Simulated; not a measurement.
## La₈Al₇GaO₂₄: field gradients at two levels of theory

Cell: a computed structure from the Materials Project (it need not be an observed phase), taken as it stands.

```cif
data_La8Al7GaO24
_symmetry_space_group_name_H-M 'Pm-3m'
_symmetry_Int_Tables_number 221
_cell_length_a 7.6521
_cell_length_b 7.6521
_cell_length_c 7.6521
_cell_angle_alpha 90.000
_cell_angle_beta 90.000
_cell_angle_gamma 90.000
loop_
_atom_site_label
_atom_site_type_symbol
_atom_site_symmetry_multiplicity
_atom_site_Wyckoff_symbol
_atom_site_fract_x
_atom_site_fract_y
_atom_site_fract_z
La La 8 g 0.2502 0.2502 0.2502
Al9 Al 3 d 0.0000 0.0000 0.5000
Al11 Al 3 c 0.0000 0.5000 0.5000
Al15 Al 1 b 0.5000 0.5000 0.5000
Ga Ga 1 a 0.0000 0.0000 0.0000
O17 O 6 e 0.0000 0.2557 0.0000
O18 O 12 h 0.0000 0.2504 0.5000
O22 O 6 f 0.5000 0.2501 0.5000
```

One atom of each set is listed.

First run. Level of theory: DFT, PBE, plane waves and PAW, scalar-relativistic, 420 eV cutoff, Γ-centred 3×3×3 k-points, Fermi–Dirac smearing 0.02 eV.

| site | V_zz (10²¹ V/m²) | η |
| --- | --- | --- |
| La | 0.86 | 0.00 |
| Al9 | -0.65 | 0.00 |
| Al11 | 0.12 | 0.00 |
| O17 | 3.21 | 0.00 |
| O18 | 1.81 | 0.11 |
| O22 | 1.89 | 0.00 |

Second run. The same atoms and settings, except that the functional is r2SCAN and the cutoff is 500 eV.

(1) What does the second run give?

## Answers

(1) 

```csv
site,V_zz,η,change of V_zz
La,0.87,0.00,+0.01
Al9,-0.66,0.00,-0.01
Al11,0.12,0.00,0.00
O17,3.22,0.00,+0.01
O18,1.87,0.11,+0.06
O22,1.95,0.00,+0.06
```

The largest change of V_zz is on O22, from 1.89 to 1.95. In per cent, |V_zz| changes by +1 on La, 0 on Al, 0 to +3 on O (all sites that start above 0.5). Sites without a gradient aren't listed.

Without spin–orbit coupling (the program notes it for La) the gradients can shift by some per cent, and by up to a factor of two, as the program warns.
For the second run: With these PAW files V_zz is typically within 2 to 3 % of all-electron values, but misses above 10 % occur on Al.

Timing: of two timed runs behind this (inputs of 40 atoms), the shorter took 43 s of wall time and the longer 92 s, on one thread of Arm Neoverse V1. Launch command: `dft run input.yaml --threads 1 --pin off --max-ram 2560MiB --backend cpu --events-out ev --progress --plain --runs-dir out`. The hosts were shared, and the program was a development build.
